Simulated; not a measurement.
## HfIr3: stiffness from a series of strains

```
CELL_PARAMETERS angstrom
3.92600 0.00000 0.00000
0.00000 3.92600 0.00000
0.00000 0.00000 3.92600
ATOMIC_POSITIONS crystal
Hf 0.00000 0.00000 0.00000
Ir 0.00000 0.50000 0.50000
Ir 0.50000 0.00000 0.50000
Ir 0.50000 0.50000 0.00000
```

Atoms are numbered in the order listed.

The geometry is COD entry 1522740, unchecked; take it as a test cell.

Spin polarisation is left out, and whether a magnetic state lies lower isn't shown here.

No spin–orbit coupling, which matters for the heavy atoms here.

These are results of DFT, LDA, all-electron LAPW, scalar-relativistic, not measurements.

Sampling and basis: a Γ-centred 11×11×11 k mesh, Fermi–Dirac smearing of 0.05 eV, basis error target 1 meV/atom, no spin polarisation.

The strain is applied along the Cartesian axes of the cell as listed (the other components stay zero). Fractional coordinates are held (clamped ions).

σ is the change of stress from the unstrained cell, whose pressure is -6.26 GPa (positive in compression); in σ tension is positive, so slopes are stress–strain coefficients at that pressure. In a metal the k mesh adds noise.

Only quantities that a quadratic follows smoothly over the whole series are listed; rougher ones are left out.

| εxx = εyy | σzz (GPa) | σxx (GPa) |
| --- | --- | --- |
| -0.0200 | -10.02 | -14.63 |
| 0.0000 | 0.00 | 0.00 |
| 0.0100 | 4.31 | 6.16 |
| 0.0200 | 8.10 | 11.68 |

(1) Fit the series and read off the stiffness at zero strain.

(2) One run, at εxx = εyy = -0.0100, is withheld. Predict its row.

## Answers

(1) Least-squares fits y = p0 + p1 x + p2 x² to the rows give σzz (GPa): p1 = 453, p2 = -2400; σxx (GPa): p1 = 657, p2 = -3600. So 2 C12 = 453 GPa and C11 + C12 = 657 GPa.

(2) The fits give -4.76, -6.96; the run gave -4.80, -6.88.

Run times: 5 timed runs behind this (inputs of 4 atoms) took 2 to 8.7 min of wall time each (median 8.4 min), on one thread of Arm Neoverse V1 or Intel Xeon 6975P-C (Granite Rapids). Launch command: `dft run input.yaml --threads 1 --pin off --max-ram 4096MiB --backend cpu --events-out ev --progress --plain --runs-dir out`. The hosts were shared with other jobs. The program was a development build.
